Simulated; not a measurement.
Superlattices of relaxed bulk CdS (P6_3mc, 26.04 Å³/atom, gap on the mesh 1.11 eV) and CdSe in the same structure; m/n counts planes of the exchanged element, first for CdS. Cell and atoms are relaxed, and the formation energy counts from both relaxed end members.

The calculation used DFT PBE, scalar-relativistic, plane waves, PAW.

Cutoff 420 eV, Gaussian smearing of 0.01 eV, energies at zero smearing, symmetry of each start kept, no spin polarisation.

| start | atoms | k mesh | formation energy (meV/atom) | volume (Å³/atom) | gap on the mesh (eV) |
| --- | --- | --- | --- | --- | --- |
| 4/4 along [001] | 16 | 9×9×2 | 7.1 | 27.85 | 0.58 |
| 1/3 along [001] | 8 | 9×9×4 | 5.7 | 28.80 | 0.59 |
| 1/5 along [001] | 12 | 9×9×2 | 4.2 | 29.11 | 0.57 |
| 3/3 along [001] | 12 | 9×9×2 | 7.2 | 27.85 | 0.61 |

An odd mesh misses points on the zone edge, so a gap read on it can be too wide.

Cost: 4 runs of about 44 core-minutes in all, on Intel Xeon Platinum 8259CL (Skylake/Cascade Lake) (shared hosts).